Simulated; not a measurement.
# TiAs (P6_3/mmc): a series of runs

One crystal, TiAs, is run at these levels: LDA, r2SCAN; tasks: band structure.

Program: an electronic-structure code. These are calculated values, not measurements. Logs are shortened: lines on timing, memory, paths and dates and some standing lists are left out, and cuts for length are marked.

### 1 The crystal as given

The structure is hexagonal, space group P6_3/mmc (No. 194). Conventional cell: a = 3.650 Å, b = 3.650 Å, c = 12.300 Å, α = 90.00°, β = 90.00°, γ = 120.00°. As (site symmetry -6m2) has 6 Ti at 2.61 Å as nearest neighbours. Around As (site symmetry -3m) lie 6 Ti at 2.61 Å. Around Ti (site symmetry 3m) lie 6 As at 2.61 Å.

### 2 Band structure, LDA

The input, input.yaml:

```yaml
crystal:
  lattice:
    - [3.65, 0.0, 0.0]
    - [-1.825, 3.1609927238, 0.0]
    - [0.0, 0.0, 12.3]
  atoms:
    - { symbol: As, position: [0.6666666667, 0.3333333333, 0.25] }
    - { symbol: As, position: [0.3333333333, 0.6666666667, 0.75] }
    - { symbol: As, position: [0.0, 0.0, 0.5] }
    - { symbol: As, position: [0.0, 0.0, 0.0] }
    - { symbol: Ti, position: [0.6666666667, 0.3333333333, 0.875] }
    - { symbol: Ti, position: [0.3333333333, 0.6666666667, 0.375] }
    - { symbol: Ti, position: [0.6666666667, 0.3333333333, 0.625] }
    - { symbol: Ti, position: [0.3333333333, 0.6666666667, 0.125] }
hamiltonian:
  xc: lda
  pseudopotentials: { kind: paw }
kpoints:
  mp_grid: { grid: [8, 8, 3] }
  band_path:
    path:
      - [[0.0, 0.0, 0.0], [0.5, 0.0, 0.0], [0.3333333333, 0.3333333333, 0.0], [0.0, 0.0, 0.0], [0.0, 0.0, 0.5], [0.5, 0.0, 0.5], [0.3333333333, 0.3333333333, 0.5], [0.0, 0.0, 0.5]]
      - [[0.5, 0.0, 0.5], [0.5, 0.0, 0.0]]
      - [[0.3333333333, 0.3333333333, 0.0], [0.3333333333, 0.3333333333, 0.5]]
    npoints: 10
scf:
  occupations: { method: fermi_dirac, width: 0.05 }
  n_extra_bands: 20
output:
  forces: true
  stress: true
  eigenvalues: true
  fatbands: true
```

Potentials or basis: built-in PAW.

Run with:

```bash
$ dft run input.yaml --threads 4 --pin off --max-ram 11264MiB --backend cpu --events-out ev --progress --plain --runs-dir out
```

The program printed:

```text
Warning: RAYON_NUM_THREADS=4 ignored (pool sized by the plan → 4); use --threads N
scf.n_extra_bands = 20 over 54 filled bands (N_el = 108.0): the run solves 74 bands
Engine: dft, x86_64-unknown-linux-gnu
Pseudopotentials: kind: paw
Pseudopotential: As, paw, valence charge 15, recommended cutoff 420 eV (normal), As.paw
Pseudopotential: Ti, paw, valence charge 12, recommended cutoff 420 eV (normal), Ti.paw
Functional definition: SPW92
  exchange = slater_x
  correlation = pw_c
Crystal: 8 atoms, lattice volume = 141.913 Å³
Basis set: ecut = 420 eV, 2741 PW (Γ)
Bands: 74, of which v1, the nominal top of the filled ones, is band 54 counted from 1 (53 counted from 0)
Symmetry: 24 space group operations
Space group: P63/mmc (ITA 194), of the structure as read, at distance tolerance 5.2e-5 Å
k-points: 20 of 192
Non-local potential: As, projectors of the file, l = 0: 2, l = 1: 2, l = 2: 3, l = 3: 1
Non-local potential: Ti, projectors of the file, l = 0: 3, l = 1: 2, l = 2: 3, l = 3: 1
PAW form: soft (Blöchl's): semilocal exchange-correlation on the pseudo side does not see the compensation charge
PAW frozen core: As, regenerated for the run's functional, and the local potential with it (the file was generated under x = pbe(κ = 0.804, μ = 0.2195149727645171), c = pbe(β = 0.06672455060314922))
PAW frozen core: Ti, regenerated for the run's functional, and the local potential with it (the file was generated under x = pbe(κ = 0.804, μ = 0.2195149727645171), c = pbe(β = 0.06672455060314922))
PAW one-centre angular grid: As, 590 points (default); XC on 64 Gauss nodes
PAW one-centre angular grid: Ti, 590 points (default); XC on 64 Gauss nodes
[... 16 lines left out ...]
Harris-Foulkes:  -28903.576128 eV  (|F-HF|=2.50e-8)
Internal energy: -28903.523511 eV  (E = F + TS)
E sigma→0 (E₀):  -28903.549820 eV
Entropy (-TS):   -0.052616 eV (-6.577 meV/atom)
Fermi energy:    13.055521 eV
--- Per-component energies (eV) ---
  E_band       = -1442.263733
  E_kinetic    = 1507.694307
  E_local      = -9458.599338  (includes V_loc(G=0)·N_el)
  E_nonlocal   = -2611.114545
  E_hartree    = 4855.983755
  E_xc         = -706.602314
  E_vxc        = -810.386825  (∫ρ·V_xc dr)
  E_paw        = -11012.727145  (= ΣΔE_a)
  E_vpaw       = 218.168605  (= ΣTr[D̂ρ^β])
  E_aug_tail   = 0.000478  (compensation charges beyond the density's cutoff)
  E_ewald      = -11487.763429
  E_core_change = 9.604722  (= ΣΔE_core)
  E_smearing   = -0.052616  (= −TS)
  E_closure    = 0.000000  (closes the sum)
  Σ components = -28903.576128   (vs F -28903.576128, Δ=0.00e0)
--- Forces (eV/Å), atoms counted from 1 ---
  atom   1  As    -0.00000000    -0.00000000     0.00000000
  atom   2  As    -0.00000000     0.00000000     0.00000000
  atom   3  As    -0.00000000     0.00000000     0.00000000
  atom   4  As    -0.00000000     0.00000000     0.00000000
  atom   5  Ti     0.00000000     0.00000000     0.85974386
  atom   6  Ti     0.00000000     0.00000000     0.85974386
  atom   7  Ti     0.00000000    -0.00000000    -0.85974386
  atom   8  Ti     0.00000000     0.00000000    -0.85974386
  max |Σ_I F_I| component: 3.47e-18 eV/Å
--- Stress (GPa, compression-positive) ---
       -8.704939      -0.000000       0.000000
       -0.000000      -8.704939       0.000000
        0.000000       0.000000      -9.936399
  P = ⅓ Tr σ = -9.1154 GPa (-91.154 kbar)
--- Band table (eV; the first three rows and the last of 20) ---
  k-point 0: bands = ["-43.8421", "-43.8391", "-43.8306", "-43.8276", "-22.5826", "-22.5826", "-22.5825", "-22.5825", "-22.5541", "-22.5540", "-22.5484", "-22.5484", "-22.5484", "-22.5484", "-22.4570", "-22.4570", "-22.4567", "-22.4567", "-22.4484", "-22.4484", "-22.4481", "-22.4481", "-22.4388", "-22.4387", "-20.4506", "-20.4139", "-20.4131", "-20.4131", "-20.4056", "-20.4056", "-20.4002", "-20.4002", "-20.3928", "-20.3928", "-20.3330", "-20.2953", "0.1420", "0.8508", "0.9963", "2.0878", "6.9739", "9.2819", "9.4822", "10.2448", "10.2448", "11.0516", "11.0516", "11.0944", "11.0944", "12.0490", "12.7923", "12.7923", "12.8556", "12.8556", "13.3021", "13.3021", "13.4878", "13.5234", "13.5422", "13.5422", "13.8920", "13.8920", "14.0161", "14.0161", "14.3791", "15.0667", "16.5200", "16.5200", "16.6492", "16.6492", "17.3691", "18.2342", "18.2342", "18.5676"]
  k-point 1: bands = ["-43.8415", "-43.8401", "-43.8297", "-43.8282", "-22.5826", "-22.5826", "-22.5825", "-22.5825", "-22.5541", "-22.5540", "-22.5484", "-22.5484", "-22.5484", "-22.5484", "-22.4569", "-22.4569", "-22.4568", "-22.4568", "-22.4483", "-22.4483", "-22.4482", "-22.4482", "-22.4387", "-22.4387", "-20.4433", "-20.4256", "-20.4118", "-20.4118", "-20.4085", "-20.4085", "-20.3973", "-20.3973", "-20.3940", "-20.3940", "-20.3210", "-20.3028", "0.2342", "0.5010", "1.4312", "1.8879", "7.3187", "8.2019", "10.3387", "10.3387", "10.6175", "10.6175", "10.6357", "11.6594", "11.6854", "11.6854", "12.3979", "12.3979", "12.8576", "12.8576", "13.0485", "13.0485", "13.4463", "13.4498", "13.6918", "13.6918", "13.9210", "13.9210", "14.5414", "14.5780", "14.5780", "14.8749", "15.5807", "15.5807", "17.4525", "17.4525", "17.7008", "18.0334", "18.0334", "18.4531"]
  k-point 2: bands = ["-43.8413", "-43.8385", "-43.8298", "-43.8270", "-22.5826", "-22.5825", "-22.5825", "-22.5824", "-22.5537", "-22.5536", "-22.5486", "-22.5485", "-22.5480", "-22.5479", "-22.4574", "-22.4573", "-22.4571", "-22.4571", "-22.4485", "-22.4483", "-22.4474", "-22.4471", "-22.4382", "-22.4381", "-20.4465", "-20.4259", "-20.4170", "-20.4169", "-20.4116", "-20.4094", "-20.4073", "-20.4029", "-20.4024", "-20.3933", "-20.3292", "-20.2928", "0.3375", "0.9993", "1.1438", "2.1242", "7.2199", "9.2024", "9.3317", "9.9967", "10.2906", "10.7336", "10.8150", "11.0222", "11.0573", "11.6009", "11.9429", "12.2430", "12.2729", "13.0095", "13.1502", "13.1534", "13.3018", "13.4635", "13.7459", "13.9911", "14.0543", "14.0912", "14.4152", "14.6787", "14.7539", "15.0686", "15.8479", "16.1072", "16.3599", "16.6122", "16.9087", "17.9378", "18.6376", "19.4870"]
  k-point 19: bands = ["-43.8350", "-43.8348", "-43.8238", "-43.8237", "-22.5828", "-22.5827", "-22.5824", "-22.5823", "-22.5512", "-22.5511", "-22.5478", "-22.5478", "-22.5461", "-22.5461", "-22.4626", "-22.4626", "-22.4573", "-22.4572", "-22.4463", "-22.4462", "-22.4419", "-22.4418", "-22.4356", "-22.4355", "-20.4766", "-20.4728", "-20.4568", "-20.4563", "-20.4527", "-20.4512", "-20.4340", "-20.4281", "-20.4026", "-20.3982", "-20.2924", "-20.2879", "2.2222", "2.2270", "2.3529", "2.3565", "7.8517", "7.9898", "8.5033", "8.5451", "8.9985", "9.0715", "9.6503", "9.6843", "9.8944", "10.0666", "10.3304", "10.3654", "13.0867", "13.1750", "13.6060", "13.6092", "13.8880", "13.9225", "14.1622", "14.2989", "14.3507", "14.4016", "14.5400", "14.6268", "14.8039", "14.9135", "15.1985", "15.4842", "15.8637", "15.9836", "16.7356", "17.1234", "18.5227", "18.9932"]
```

Wall time 20 s (4 threads of Intel Xeon at 2.50GHz (Skylake/Cascade Lake), shared host); peak memory 0.83 GiB.

What came out:

- Free energy: -28903.5761 eV
- Pressure: -9.1 GPa
- Largest force: 0.860 eV/Å
- Band gap on the k mesh: none (metal or under the smearing width)

Forces on the atoms (eV/Å):
```
As   0.000  0.000  0.000
As   0.000  0.000  0.000
As   0.000  0.000  0.000
As   0.000  0.000  0.000
Ti   0.000  0.000  0.860
Ti   0.000  0.000  0.860
Ti   0.000  0.000 -0.860
Ti   0.000  0.000 -0.860
```

Levels at the corners of the path, in eV from the Fermi level:
```
point  band 51  band 52  band 53  band 54  band 55  band 56  band 57  band 58
    Γ    -0.26    -0.26    -0.20    -0.20     0.25     0.25     0.43     0.47
    M    -2.33    -1.61    -1.39    -0.57    -0.19     0.74     0.88     1.02
    K    -2.88    -2.88     0.09     0.50     0.50     0.66     0.80     0.84
    Γ    -0.26    -0.26    -0.20    -0.20     0.25     0.25     0.43     0.47
    A    -1.02    -1.02    -0.12    -0.12    -0.12    -0.12     0.38     0.38
    L    -1.76    -1.76    -1.21    -1.21     0.45     0.45     1.05     1.05
    H    -2.71    -2.71     0.28     0.28     0.57     0.57     0.65     0.65
    A    -1.02    -1.02    -0.12    -0.12    -0.12    -0.12     0.38     0.38
    L    -1.76    -1.76    -1.21    -1.21     0.45     0.45     1.05     1.05
    M    -2.33    -1.61    -1.39    -0.57    -0.19     0.74     0.88     1.02
    K    -2.88    -2.88     0.09     0.50     0.50     0.66     0.80     0.84
    H    -2.71    -2.71     0.28     0.28     0.57     0.57     0.65     0.65
```

Caveat: the PAW data sets come from PBE, with cores solved anew for the run's functional, which leaves a small shift of forces and pressure.

### 3 Band structure, r2SCAN

input.yaml, as its differences from that of step 2:

```diff
@@ -15,3 +15,3 @@
 hamiltonian:
-  xc: lda
+  xc: r2scan
   pseudopotentials: { kind: paw }
@@ -33 +33,5 @@
   fatbands: true
+  write_density: true
+  write_potential: true
+  elf: true
+  volumetric_format: npy
```

Potentials or basis: built-in PAW.

Run with:

```bash
$ dft run input.yaml --threads 4 --pin off --max-ram 11264MiB --backend cpu --events-out ev --progress --plain --runs-dir out
```

The program printed:

```text
Warning: RAYON_NUM_THREADS=4 ignored (pool sized by the plan → 4); use --threads N
scf.n_extra_bands = 20 over 54 filled bands (N_el = 108.0): the run solves 74 bands
[... 2 set-up lines as earlier in the session ...]
Pseudopotential: As, paw, valence charge 15, recommended cutoff 500 eV (meta_gga), As.paw
Pseudopotential: Ti, paw, valence charge 12, recommended cutoff 500 eV (meta_gga), Ti.paw
Functional definition: r2SCAN
  parameter k0 = 0.174
  parameter k1 = 0.065
  parameter a1 = 4.9479
  exchange = r2scan_x(k0 = k0, k1 = k1, a1 = a1)
  correlation = r2scan_c
[... 45 lines left out ...]
  E_aug_tail   = 0.000344  (compensation charges beyond the density's cutoff)
  E_vtau       = 53.858881  (kinetic-family band-sum trace: ∫τ·v_τ [+ j·A + Jᵃ·Aᵃ] dr)
  E_ewald      = -11487.763429
  E_core_change = -6.843460  (= ΣΔE_core)
  E_smearing   = -0.051864  (= −TS)
  E_closure    = 0.000000  (closes the sum)
  Σ components = -29484.131470   (vs F -29484.131470, Δ=0.00e0)
--- Forces (eV/Å), atoms counted from 1 ---
  atom   1  As     0.00000000    -0.00000000     0.00000000
  atom   2  As     0.00000000     0.00000000     0.00000000
  atom   3  As     0.00000000     0.00000000    -0.00000000
  atom   4  As    -0.00000000     0.00000000     0.00000000
  atom   5  Ti     0.00000000    -0.00000000     0.84306589
  atom   6  Ti     0.00000000     0.00000000     0.84306589
  atom   7  Ti     0.00000000    -0.00000000    -0.84306589
  atom   8  Ti     0.00000000     0.00000000    -0.84306589
  max |Σ_I F_I| component: 1.11e-16 eV/Å
--- Stress (GPa, compression-positive) ---
       -2.048261       0.000000       0.000000
        0.000000      -2.048261       0.000000
        0.000000       0.000000      -3.714886
  P = ⅓ Tr σ = -2.6038 GPa (-26.038 kbar)
--- Band table (eV; the first three rows and the last of 20) ---
  k-point 0: bands = ["-46.5865", "-46.5836", "-46.5750", "-46.5721", "-22.8985", "-22.8985", "-22.8982", "-22.8982", "-22.8601", "-22.8599", "-22.8523", "-22.8523", "-22.8522", "-22.8522", "-22.7833", "-22.7833", "-22.7813", "-22.7813", "-22.7756", "-22.7756", "-22.7736", "-22.7736", "-22.7598", "-22.7597", "-21.8194", "-21.7841", "-21.7841", "-21.7841", "-21.7707", "-21.7707", "-21.7659", "-21.7659", "-21.7526", "-21.7526", "-21.7015", "-21.6650", "-0.1836", "0.5684", "0.7156", "1.8810", "6.9421", "9.3852", "9.5937", "10.3545", "10.3545", "11.2146", "11.2146", "11.2533", "11.2533", "12.4037", "13.2312", "13.2312", "13.2445", "13.2445", "13.7092", "13.7485", "13.7485", "13.9108", "13.9595", "13.9595", "14.1251", "14.1251", "14.5209", "14.5209", "14.8644", "15.5784", "16.9370", "16.9370", "17.0691", "17.0691", "18.1091", "18.7167", "18.7167", "19.8168"]
  k-point 1: bands = ["-46.5859", "-46.5845", "-46.5742", "-46.5727", "-22.8984", "-22.8984", "-22.8983", "-22.8983", "-22.8600", "-22.8599", "-22.8523", "-22.8523", "-22.8522", "-22.8522", "-22.7829", "-22.7829", "-22.7819", "-22.7819", "-22.7750", "-22.7750", "-22.7741", "-22.7741", "-22.7598", "-22.7598", "-21.8123", "-21.7953", "-21.7821", "-21.7821", "-21.7765", "-21.7765", "-21.7602", "-21.7602", "-21.7547", "-21.7547", "-21.6900", "-21.6724", "-0.0863", "0.1956", "1.1800", "1.6669", "7.3085", "8.2438", "10.4541", "10.4541", "10.7499", "10.7499", "10.8162", "11.8882", "11.8882", "11.9351", "12.6686", "12.6686", "13.2991", "13.2991", "13.4922", "13.4922", "13.7373", "13.8372", "14.1651", "14.1651", "14.4178", "14.4178", "14.8823", "14.8823", "15.0367", "15.3833", "15.9471", "15.9471", "17.9087", "17.9087", "18.4456", "18.5101", "18.5101", "19.2278"]
  k-point 2: bands = ["-46.5857", "-46.5830", "-46.5742", "-46.5715", "-22.8982", "-22.8982", "-22.8981", "-22.8977", "-22.8595", "-22.8593", "-22.8527", "-22.8525", "-22.8519", "-22.8518", "-22.7842", "-22.7838", "-22.7827", "-22.7822", "-22.7762", "-22.7751", "-22.7739", "-22.7722", "-22.7587", "-22.7586", "-21.8147", "-21.7971", "-21.7882", "-21.7821", "-21.7795", "-21.7772", "-21.7725", "-21.7684", "-21.7642", "-21.7529", "-21.6971", "-21.6603", "0.0224", "0.7266", "0.8727", "1.9236", "7.1946", "9.2959", "9.4310", "10.0914", "10.3955", "10.8823", "10.9705", "11.1751", "11.2077", "11.8438", "12.1610", "12.5818", "12.6229", "13.4000", "13.5976", "13.5981", "13.7580", "13.8872", "14.1795", "14.4745", "14.4840", "14.5915", "14.7724", "15.0615", "15.2011", "15.5666", "16.3110", "16.5657", "16.7781", "17.0384", "17.4707", "18.4122", "19.3332", "20.6460"]
  k-point 19: bands = ["-46.5796", "-46.5794", "-46.5684", "-46.5683", "-22.8990", "-22.8986", "-22.8979", "-22.8977", "-22.8564", "-22.8561", "-22.8523", "-22.8522", "-22.8499", "-22.8498", "-22.7952", "-22.7951", "-22.7830", "-22.7823", "-22.7730", "-22.7725", "-22.7637", "-22.7637", "-22.7553", "-22.7553", "-21.8509", "-21.8472", "-21.8304", "-21.8272", "-21.8229", "-21.8228", "-21.7989", "-21.7914", "-21.7603", "-21.7543", "-21.6507", "-21.6445", "2.0436", "2.0491", "2.1746", "2.1787", "7.8564", "7.9947", "8.5291", "8.5734", "9.0591", "9.1271", "9.6696", "9.7188", "9.9513", "10.1436", "10.3837", "10.4268", "13.5467", "13.6096", "14.0683", "14.0810", "14.3764", "14.4061", "14.6340", "14.7880", "14.8507", "14.8816", "15.0545", "15.1304", "15.2516", "15.3620", "15.6702", "15.9449", "16.3266", "16.4644", "17.2286", "17.6369", "19.2503", "19.7108"]
```

It took 37 s on 4 threads of Intel Xeon at 2.50GHz (Skylake/Cascade Lake), shared host; peak memory 1.2 GiB.

Results:

* Free energy: -29484.1315 eV
* Pressure: -2.6 GPa
* Largest force: 0.843 eV/Å
* Band gap on the k mesh: none (metal or under the smearing width)

Forces in eV/Å, atoms in the order of the input:
```
As   0.000  0.000  0.000
As   0.000  0.000  0.000
As   0.000  0.000  0.000
As   0.000  0.000  0.000
Ti   0.000  0.000  0.843
Ti   0.000  0.000  0.843
Ti   0.000  0.000 -0.843
Ti   0.000  0.000 -0.843
```

Stress tensor (GPa, compression positive):
```
-2.05  0.00  0.00
 0.00 -2.05  0.00
 0.00  0.00 -3.71
```

Levels at the corners of the path, in eV from the Fermi level:
```tsv
point	band 52	band 53	band 54	band 55	band 56	band 57
Γ	-0.26	-0.24	-0.24	0.22	0.26	0.26
M	-1.74	-1.67	-0.58	-0.21	0.67	0.94
K	-3.24	0.13	0.52	0.52	0.70	0.83
Γ	-0.26	-0.24	-0.24	0.22	0.26	0.26
A	-1.22	-0.11	-0.11	-0.11	-0.11	0.29
L	-2.09	-1.27	-1.27	0.48	0.48	1.10
H	-3.08	0.32	0.32	0.60	0.60	0.70
A	-1.22	-0.11	-0.11	-0.11	-0.11	0.29
L	-2.09	-1.27	-1.27	0.48	0.48	1.10
M	-1.74	-1.67	-0.58	-0.21	0.67	0.94
K	-3.24	0.13	0.52	0.52	0.70	0.83
H	-3.08	0.32	0.32	0.60	0.60	0.70
```

Caveat: the PAW data sets come from PBE, with cores solved anew for the run's functional, which leaves a small shift of forces and pressure.
